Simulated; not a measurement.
# CrN (F-43m): settings compared, part 2 of 2

Earlier steps stand in the parts before.

## 3. Band structure, LDA, collinear spin, ferromagnetic start

The input, input.yaml:

```yaml
crystal:
  lattice:
    - [0.0, 2.19985822, 2.19985822]
    - [2.19985822, 0.0, 2.19985822]
    - [2.19985822, 2.19985822, 0.0]
  atoms:
    - { symbol: Cr, position: [0.75, 0.75, 0.75], spin: 3.0 }
    - { symbol: "N", position: [0.0, 0.0, 0.0] }
hamiltonian:
  xc: lda
  pseudopotentials: { kind: paw }
magnetization:
  spin_polarized: true
kpoints:
  mp_grid: { grid: [10, 10, 10] }
  band_path:
    path:
      - [[0.0, 0.0, 0.0], [0.5, 0.0, 0.5], [0.5, 0.25, 0.75], [0.375, 0.375, 0.75], [0.0, 0.0, 0.0], [0.5, 0.5, 0.5], [0.625, 0.25, 0.625], [0.5, 0.25, 0.75], [0.5, 0.5, 0.5], [0.375, 0.375, 0.75]]
      - [[0.625, 0.25, 0.625], [0.5, 0.0, 0.5]]
    npoints: 14
scf:
  occupations: { method: fermi_dirac, width: 0.05 }
  n_extra_bands: 6
output:
  forces: true
  stress: true
  eigenvalues: true
  fatbands: true
```

Potentials or basis: built-in PAW.

Run with:

```bash
$ dft run input.yaml --threads 2 --pin off --max-ram 5632MiB --backend cpu --events-out ev --progress --plain --runs-dir out
```

The log of the run:

```text
Warning: RAYON_NUM_THREADS=2 ignored (pool sized by the plan → 2); use --threads N
scf.n_extra_bands = 6 over 10 filled bands (N_el = 19.0): the run solves 16 bands
Engine: dft, aarch64-unknown-linux-gnu
Pseudopotentials: kind: paw
Pseudopotential: Cr, paw, valence charge 14, recommended cutoff 420 eV (normal), Cr.paw
Pseudopotential: N, paw, valence charge 5, recommended cutoff 420 eV (normal), N.paw
Functional definition: SPW92
  exchange = slater_x
  correlation = pw_c
Crystal: 2 atoms, lattice volume = 21.292 Å³
Basis set: ecut = 420 eV, 411 PW (Γ)
Bands: 16, of which v1, the nominal top of the filled ones, is band 10 counted from 1 (9 counted from 0)
Symmetry: 24 space group operations
Space group: F-43m (ITA 216), of the structure as read, at distance tolerance 2.8e-5 Å
Magnetic group: BNS 216.74 (UNI 1576), of the structure as read, at distance tolerance 2.8e-5 Å
k-points: 47 of 1000 (time reversal used)
Non-local potential: Cr, projectors of the file, l = 0: 3, l = 1: 2, l = 2: 3, l = 3: 1
Non-local potential: N, projectors of the file, l = 0: 2, l = 1: 2, l = 2: 1
PAW form: soft (Blöchl's): semilocal exchange-correlation on the pseudo side does not see the compensation charge
PAW frozen core: Cr, regenerated for the run's functional, and the local potential with it (the file was generated under x = pbe(κ = 0.804, μ = 0.2195149727645171), c = pbe(β = 0.06672455060314922))
PAW frozen core: N, regenerated for the run's functional, and the local potential with it (the file was generated under x = pbe(κ = 0.804, μ = 0.2195149727645171), c = pbe(β = 0.06672455060314922))
PAW one-centre angular grid: Cr, 590 points (default); XC on 64 Gauss nodes
PAW one-centre angular grid: N, 110 points (default); XC on 64 Gauss nodes
Initial density: superposition of atomic densities (chi_scale 0.1, normalization cell, long waves kept (reshape's long-wave potential 0.00 eV rms))
Starting moments: Σ|m| = 3 μB on 1 of 2 sites
Initial wavefunctions: pseudopotential atomic-orbital guess
Functional: x = slater, c = lda
[... 22 lines left out ...]
Free energy (F): -3697.925439 eV
Harris-Foulkes:  -3697.925439 eV  (|F-HF|=2.46e-11)
Internal energy: -3697.910923 eV  (E = F + TS)
E sigma→0 (E₀):  -3697.918181 eV
Entropy (-TS):   -0.014515 eV (-7.258 meV/atom)
Fermi energy:    13.348780 eV
--- Per-component energies (eV) ---
  E_band       = -212.475995
  E_kinetic    = 470.742522
  E_local      = -1703.111141  (includes V_loc(G=0)·N_el)
  E_nonlocal   = 131.437066
  E_hartree    = 700.277874
  E_xc         = -196.649252
  E_vxc        = -251.937136  (∫ρ·V_xc dr)
  E_paw        = -1259.211151  (= ΣΔE_a)
  E_vpaw       = -260.163604  (= ΣTr[D̂ρ^β])
  E_aug_tail   = 0.000432  (compensation charges beyond the density's cutoff)
  E_ewald      = -1841.842444
  E_core_change = 0.445169  (= ΣΔE_core)
  E_smearing   = -0.014515  (= −TS)
  E_closure    = 0.000000  (closes the sum)
  Σ components = -3697.925439   (vs F -3697.925439, Δ=0.00e0)
--- Forces (eV/Å), atoms counted from 1 ---
  atom   1  Cr     0.00000000    -0.00000000     0.00000000
  atom   2  N     -0.00000000     0.00000000    -0.00000000
  max |Σ_I F_I| component: 1.67e-16 eV/Å
--- Stress (GPa, compression-positive) ---
      -17.950155       0.000000      -0.000000
        0.000000     -17.950155      -0.000000
        0.000000      -0.000000     -17.950155
  P = ⅓ Tr σ = -17.9502 GPa (-179.502 kbar)
--- Band table (eV; the first three rows and the last of 94) ---
  k-point 0 ↑: bands = ["-58.9139", "-30.5473", "-30.5473", "-30.5473", "-2.9818", "7.6832", "7.6832", "7.6832", "12.1914", "12.1914", "16.0098", "17.4306", "17.4306", "17.4306", "28.3746", "28.3746"]
  k-point 1 ↑: bands = ["-58.9122", "-30.5629", "-30.5496", "-30.5496", "-2.8593", "7.5162", "7.7464", "7.7464", "12.1559", "12.1559", "16.2981", "17.2503", "17.3437", "17.3437", "27.2274", "28.5434"]
  k-point 2 ↑: bands = ["-58.9076", "-30.6036", "-30.5555", "-30.5555", "-2.5323", "7.1748", "7.9004", "7.9004", "12.1179", "12.1179", "15.8541", "17.0669", "17.0669", "17.9308", "25.2800", "28.7704"]
  k-point 46 ↓: bands = ["-57.1562", "-29.0066", "-28.9582", "-28.9279", "-1.2164", "7.2706", "8.7673", "9.5621", "11.9190", "13.6427", "14.8466", "15.3953", "16.5048", "22.7983", "25.1338", "27.5015"]
```

bands.tsv:

```text
# k_distance	band_0_up	band_1_up	band_2_up	band_3_up	band_4_up	band_5_up	band_6_up	band_7_up	band_8_up	band_9_up	band_10_up	band_11_up	band_12_up	band_13_up	band_14_up	band_15_up	band_0_dn	band_1_dn	band_2_dn	band_3_dn	band_4_dn	band_5_dn	band_6_dn	band_7_dn	band_8_dn	band_9_dn	band_10_dn	band_11_dn	band_12_dn	band_13_dn	band_14_dn	band_15_dn
[... 161 lines left out ...]
9.167183	-72.238442	-44.053277	-43.955349	-43.955349	-14.579438	-7.160161	-3.999767	-3.999767	-2.113547	-0.503185	0.422925	0.669803	0.669803	7.689588	11.330479	14.405342	-70.505042	-42.386364	-42.275768	-42.275768	-14.558207	-6.778251	-3.782700	-3.782700	-1.271648	1.363827	1.764305	1.791911	1.791911	8.436753	11.831327	14.924384
```

fatbands.tsv:

```text
# ik	k_distance	band	e_minus_ef_up	e_minus_ef_dn	cr0_l0_3S_up	cr0_l0_3S_dn	cr0_l0_4S_up	cr0_l0_4S_dn	cr0_l1_3P_up	cr0_l1_3P_dn	cr0_l2_3D_up	cr0_l2_3D_dn	n1_l0_2S_up	n1_l0_2S_dn	n1_l1_2P_up	n1_l1_2P_dn
# fermi_ev = 13.348780
# lock_threshold_ev = 1e-12
[... 19 lines left out ...]
0	0.000000	5	-5.665609	-5.226740	0.000000	0.000000	0.000000	0.000000	0.001695	0.002094	0.517957	0.450776	0.000000	0.000000	0.479101	0.546274
[... 1391 lines left out ...]
87	6.381233	5	-6.554889	-6.173230	0.001675	0.001874	0.013874	0.015858	0.008411	0.009512	0.398809	0.322070	0.000034	0.000026	0.574528	0.647846
87	6.381233	6	-4.609435	-4.442204	0.001275	0.001643	0.043036	0.045975	0.009994	0.012028	0.137728	0.049734	0.000955	0.001118	0.794857	0.874506
87	6.381233	7	-4.261646	-4.003784	0.000184	0.000021	0.011564	0.002004	0.013006	0.014423	0.189298	0.187
```

Run time: 7.2 s. Hardware: 2 threads of Arm Neoverse V1, shared host; peak memory 0.3 GiB.

What came out:

```yaml
Free_energy: -3697.9254 eV
Pressure: -18.0 GPa
Band_gap_on_the_k_mesh: none (metal or under the smearing width)
Net_moment: 1.67 μB per cell
Absolute_moment: 1.85 μB per cell
Site_moments: Cr +1.41; N -0.08 μB
```

Levels at the corners of the path, in eV from the Fermi level:
Spin up:
```csv
point,band 9,band 10,band 11,band 12,band 13,band 14
Γ,-1.16,-1.16,2.66,4.08,4.08,4.08
X,-2.11,-0.50,0.42,0.67,0.67,7.69
W,-2.31,-1.09,-0.20,0.82,1.85,9.05
K,-2.27,-0.85,0.00,1.16,1.51,8.52
Γ,-1.16,-1.16,2.66,4.08,4.08,4.08
L,-0.77,-0.77,-0.19,2.52,2.52,7.49
U,-2.27,-0.85,0.00,1.16,1.51,8.52
W,-2.31,-1.09,-0.20,0.82,1.85,9.05
L,-0.77,-0.77,-0.19,2.52,2.52,7.49
K,-2.27,-0.85,0.00,1.16,1.51,8.52
U,-2.27,-0.85,0.00,1.16,1.51,8.52
X,-2.11,-0.50,0.42,0.67,0.67,7.69
```
Spin down:
```csv
point,band 6,band 7,band 8,band 9,band 10,band 11,band 12,band 13
Γ,-5.23,-5.23,-5.23,0.60,0.60,2.84,4.86,4.86
X,-6.78,-3.78,-3.78,-1.27,1.36,1.76,1.79,1.79
W,-5.95,-4.72,-3.79,-1.44,0.23,1.50,2.07,3.22
K,-6.20,-4.39,-4.05,-1.29,0.76,1.23,2.55,2.71
Γ,-5.23,-5.23,-5.23,0.60,0.60,2.84,4.86,4.86
L,-6.29,-4.71,-4.71,0.88,0.91,0.91,3.35,3.35
U,-6.20,-4.39,-4.05,-1.29,0.76,1.23,2.55,2.71
W,-5.95,-4.72,-3.79,-1.44,0.23,1.50,2.07,3.22
L,-6.29,-4.71,-4.71,0.88,0.91,0.91,3.35,3.35
K,-6.20,-4.39,-4.05,-1.29,0.76,1.23,2.55,2.71
U,-6.20,-4.39,-4.05,-1.29,0.76,1.23,2.55,2.71
X,-6.78,-3.78,-3.78,-1.27,1.36,1.76,1.79,1.79
```

Caveat: the pressure holds a Pulay correction of +0.7 GPa for the finite cutoff; a cell with one magnetic atom can't hold antiferromagnetic order, which such compounds often take; the PAW data sets come from PBE, with cores solved anew for the run's functional, which leaves a small shift of forces and pressure.

## 4. Single point, LDA, collinear spin, ferromagnetic start, 10.01 Å³/atom (volume scaled by 0.94)

The input, input.yaml:

```yaml
crystal:
  lattice:
    - [0.0, 2.1549505535, 2.1549505535]
    - [2.1549505535, 0.0, 2.1549505535]
    - [2.1549505535, 2.1549505535, 0.0]
  atoms:
    - { symbol: Cr, position: [0.75, 0.75, 0.75], spin: 3.0 }
    - { symbol: "N", position: [0.0, 0.0, 0.0] }
hamiltonian:
  xc: lda
  pseudopotentials: { kind: paw }
magnetization:
  spin_polarized: true
kpoints:
  mp_grid: { grid: [10, 10, 10] }
scf:
  occupations: { method: fermi_dirac, width: 0.05 }
output:
  forces: true
  stress: true
  eigenvalues: true
  write_density: true
  write_potential: true
  elf: true
  volumetric_format: npy
```

Run with:

```bash
$ dft run input.yaml --threads 2 --pin off --max-ram 5632MiB --backend cpu --events-out ev --progress --plain --runs-dir out
```

Wall time 4 s (2 threads of Arm Neoverse V1, shared host); peak memory 0.3 GiB.

It converged, with:

```
Free energy            : -3698.0299 eV
Pressure               : -8.0 GPa
Band gap on the k mesh : none (metal or under the smearing width)
Net moment             : 1.26 μB per cell
Absolute moment        : 1.41 μB per cell
Site moments           : Cr +1.07; N -0.07 μB
```

Caveat: the pressure holds a Pulay correction of +0.7 GPa for the finite cutoff; a cell with one magnetic atom can't hold antiferromagnetic order, which such compounds often take; the PAW data sets come from PBE, with cores solved anew for the run's functional, which leaves a small shift of forces and pressure.

## 5. Single point, LDA, collinear spin, ferromagnetic start, 10.22 Å³/atom (volume scaled by 0.96)

Changes to input.yaml since step 4:

```diff
@@ -2,5 +2,5 @@
   lattice:
-    - [0.0, 2.1549505535, 2.1549505535]
-    - [2.1549505535, 0.0, 2.1549505535]
-    - [2.1549505535, 2.1549505535, 0.0]
+    - [0.0, 2.1701267616, 2.1701267616]
+    - [2.1701267616, 0.0, 2.1701267616]
+    - [2.1701267616, 2.1701267616, 0.0]
   atoms:
@@ -21,5 +21 @@
   eigenvalues: true
-  write_density: true
-  write_potential: true
-  elf: true
-  volumetric_format: npy
```

Run with:

```bash
$ dft run input.yaml --threads 2 --pin off --max-ram 5632MiB --backend cpu --events-out ev --progress --plain --runs-dir out
```

Wall time 3.3 s (2 threads of Arm Neoverse V1, shared host); peak memory 0.3 GiB.

Results (log left out):

| Item | Value |
| --- | --- |
| Free energy | -3698.0039 eV |
| Pressure | -11.6 GPa |
| Band gap on the k mesh | none (metal or under the smearing width) |
| Net moment | 1.42 μB per cell |
| Absolute moment | 1.58 μB per cell |
| Site moments | Cr +1.20; N -0.07 μB |

Caveat: the pressure holds a Pulay correction of +0.7 GPa for the finite cutoff; a cell with one magnetic atom can't hold antiferromagnetic order, which such compounds often take; the PAW data sets come from PBE, with cores solved anew for the run's functional, which leaves a small shift of forces and pressure.

## 6. Single point, LDA, collinear spin, ferromagnetic start, 10.43 Å³/atom (volume scaled by 0.98)

Changes to input.yaml since step 5:

```diff
@@ -2,5 +2,5 @@
   lattice:
-    - [0.0, 2.1701267616, 2.1701267616]
-    - [2.1701267616, 0.0, 2.1701267616]
-    - [2.1701267616, 2.1701267616, 0.0]
+    - [0.0, 2.185093626, 2.185093626]
+    - [2.185093626, 0.0, 2.185093626]
+    - [2.185093626, 2.185093626, 0.0]
   atoms:
```

Potentials or basis: built-in PAW.

Run with:

```bash
$ dft run input.yaml --threads 2 --pin off --max-ram 5632MiB --backend cpu --events-out ev --progress --plain --runs-dir out
```

Wall time 3.2 s (2 threads of Arm Neoverse V1, shared host); peak memory 0.3 GiB.

Results (log left out):

```
Free energy            : -3697.9690 eV
Pressure               : -14.7 GPa
Band gap on the k mesh : none (metal or under the smearing width)
Net moment             : 1.57 μB per cell
Absolute moment        : 1.74 μB per cell
Site moments           : Cr +1.32; N -0.08 μB
```

Caveat: the pressure holds a Pulay correction of +0.7 GPa for the finite cutoff; a cell with one magnetic atom can't hold antiferromagnetic order, which such compounds often take; the PAW data sets come from PBE, with cores solved anew for the run's functional, which leaves a small shift of forces and pressure.

## 7. Single point, LDA, collinear spin, ferromagnetic start, 10.65 Å³/atom

Changes to input.yaml since step 6:

```diff
@@ -2,5 +2,5 @@
   lattice:
-    - [0.0, 2.185093626, 2.185093626]
-    - [2.185093626, 0.0, 2.185093626]
-    - [2.185093626, 2.185093626, 0.0]
+    - [0.0, 2.19985822, 2.19985822]
+    - [2.19985822, 0.0, 2.19985822]
+    - [2.19985822, 2.19985822, 0.0]
   atoms:
```

Run with:

```bash
$ dft run input.yaml --threads 2 --pin off --max-ram 5632MiB --backend cpu --events-out ev --progress --plain --runs-dir out
```

Run time: 3.1 s. Hardware: 2 threads of Arm Neoverse V1, shared host; peak memory 0.3 GiB.

The run converged. Its results:

| Property | Result |
| --- | --- |
| Free energy | -3697.9254 eV |
| Pressure | -18.0 GPa |
| Band gap on the k mesh | none (metal or under the smearing width) |
| Net moment | 1.67 μB per cell |
| Absolute moment | 1.85 μB per cell |
| Site moments | Cr +1.41; N -0.08 μB |

Caveat: the pressure holds a Pulay correction of +0.7 GPa for the finite cutoff; a cell with one magnetic atom can't hold antiferromagnetic order, which such compounds often take; the PAW data sets come from PBE, with cores solved anew for the run's functional, which leaves a small shift of forces and pressure.

## 8. Single point, LDA, collinear spin, ferromagnetic start, 10.86 Å³/atom (volume scaled by 1.02)

Changes to input.yaml since step 7:

```diff
@@ -2,5 +2,5 @@
   lattice:
-    - [0.0, 2.19985822, 2.19985822]
-    - [2.19985822, 0.0, 2.19985822]
-    - [2.19985822, 2.19985822, 0.0]
+    - [0.0, 2.2144272421, 2.2144272421]
+    - [2.2144272421, 0.0, 2.2144272421]
+    - [2.2144272421, 2.2144272421, 0.0]
   atoms:
```

Run with:

```bash
$ dft run input.yaml --threads 2 --pin off --max-ram 5632MiB --backend cpu --events-out ev --progress --plain --runs-dir out
```

Wall time 3.1 s (2 threads of Arm Neoverse V1, shared host); peak memory 0.3 GiB.

It converged, with:

```yaml
Free_energy: -3697.8740 eV
Pressure: -20.7 GPa
Band_gap_on_the_k_mesh: none (metal or under the smearing width)
Net_moment: 1.78 μB per cell
Absolute_moment: 1.97 μB per cell
Site_moments: Cr +1.50; N -0.09 μB
```

Caveat: the pressure holds a Pulay correction of +0.6 GPa for the finite cutoff; a cell with one magnetic atom can't hold antiferromagnetic order, which such compounds often take; the PAW data sets come from PBE, with cores solved anew for the run's functional, which leaves a small shift of forces and pressure.

## 9. Single point, LDA, collinear spin, ferromagnetic start, 11.07 Å³/atom (volume scaled by 1.04)

Changes to input.yaml since step 8:

```diff
@@ -2,5 +2,5 @@
   lattice:
-    - [0.0, 2.2144272421, 2.2144272421]
-    - [2.2144272421, 0.0, 2.2144272421]
-    - [2.2144272421, 2.2144272421, 0.0]
+    - [0.0, 2.2288070427, 2.2288070427]
+    - [2.2288070427, 0.0, 2.2288070427]
+    - [2.2288070427, 2.2288070427, 0.0]
   atoms:
```

Potentials or basis: built-in PAW.

Run with:

```bash
$ dft run input.yaml --threads 2 --pin off --max-ram 5632MiB --backend cpu --events-out ev --progress --plain --runs-dir out
```

Run time: 3.1 s. Hardware: 2 threads of Arm Neoverse V1, shared host; peak memory 0.3 GiB.

It converged, with:

* Free energy: -3697.8156 eV
* Pressure: -23.3 GPa
* Band gap on the k mesh: none (metal or under the smearing width)
* Net moment: 1.86 μB per cell
* Absolute moment: 2.06 μB per cell
* Site moments: Cr +1.57; N -0.09 μB

Caveat: the pressure holds a Pulay correction of +0.6 GPa for the finite cutoff; a cell with one magnetic atom can't hold antiferromagnetic order, which such compounds often take; the PAW data sets come from PBE, with cores solved anew for the run's functional, which leaves a small shift of forces and pressure.

## 10. Single point, LDA, collinear spin, ferromagnetic start, 11.28 Å³/atom (volume scaled by 1.06)

Changes to input.yaml since step 9:

```diff
@@ -2,5 +2,5 @@
   lattice:
-    - [0.0, 2.2288070427, 2.2288070427]
-    - [2.2288070427, 0.0, 2.2288070427]
-    - [2.2288070427, 2.2288070427, 0.0]
+    - [0.0, 2.2430036486, 2.2430036486]
+    - [2.2430036486, 0.0, 2.2430036486]
+    - [2.2430036486, 2.2430036486, 0.0]
   atoms:
```

Run with:

```bash
$ dft run input.yaml --threads 2 --pin off --max-ram 5632MiB --backend cpu --events-out ev --progress --plain --runs-dir out
```

Run time: 2.9 s. Hardware: 2 threads of Arm Neoverse V1, shared host; peak memory 0.3 GiB.

The run converged. Its results:

| Property | Result |
| --- | --- |
| Free energy | -3697.7501 eV |
| Pressure | -25.9 GPa |
| Band gap on the k mesh | none (metal or under the smearing width) |
| Net moment | 1.91 μB per cell |
| Absolute moment | 2.12 μB per cell |
| Site moments | Cr +1.62; N -0.10 μB |

Caveat: the pressure holds a Pulay correction of +0.6 GPa for the finite cutoff; a cell with one magnetic atom can't hold antiferromagnetic order, which such compounds often take; the PAW data sets come from PBE, with cores solved anew for the run's functional, which leaves a small shift of forces and pressure.

## 11. Equation of state, LDA, collinear spin, ferromagnetic start

Potentials or basis: built-in PAW.

This step only gathers the single runs of the series.

What came out:

- Equilibrium volume: 9.58 Å³/atom (rough: see the caveat)
- Bulk modulus: 189 GPa (rough)

Energy against volume, from the lowest point:
| volume (Å³/atom) | energy (meV/atom) |
| --- | --- |
| 10.007 | 0.00 |
| 10.220 | 12.99 |
| 10.433 | 30.46 |
| 10.646 | 52.23 |
| 10.859 | 77.94 |
| 11.072 | 107.15 |
| 11.285 | 139.93 |

Caveat: the fit is doubtful: noisy points or a state that changes with volume; the minimum lies near or beyond the end of the volumes run.

## 12. The runs side by side

| task | level | atoms under strain | points for each segment of the path | gap on the mesh (eV) | pressure (GPa) | moment (μB) |
| --- | --- | --- | --- | --- | --- | --- |
| elastic constants | PBEsol | relaxed | - | none | -9.6 | 1.87 |
| band structure | LDA | - | 14 | none | -18.0 | 1.67 |
| equation of state | LDA | - | - | - | - | - |

Alike in all rows: potentials or basis built-in PAW; spin collinear, ferromagnetic start; cell as given; k mesh 10 × 10 × 10; cutoff (eV) 420; smearing fermi-dirac 0.05 eV.

Caveats: a cell with one magnetic atom can't hold antiferromagnetic order, which such compounds often take (some runs); the PAW data sets come from PBE, with cores solved anew for the run's functional, which leaves a small shift of forces and pressure (some runs); the cell is more than 3 GPa from zero pressure, which shifts response properties (some runs); elastic constants of metals need much finer meshes, so these are rough (some runs); the fit is doubtful: noisy points or a state that changes with volume (some runs); the minimum lies near or beyond the end of the volumes run (some runs).

Total energies depend on the potentials used, so only differences within one code and one set of settings carry meaning.
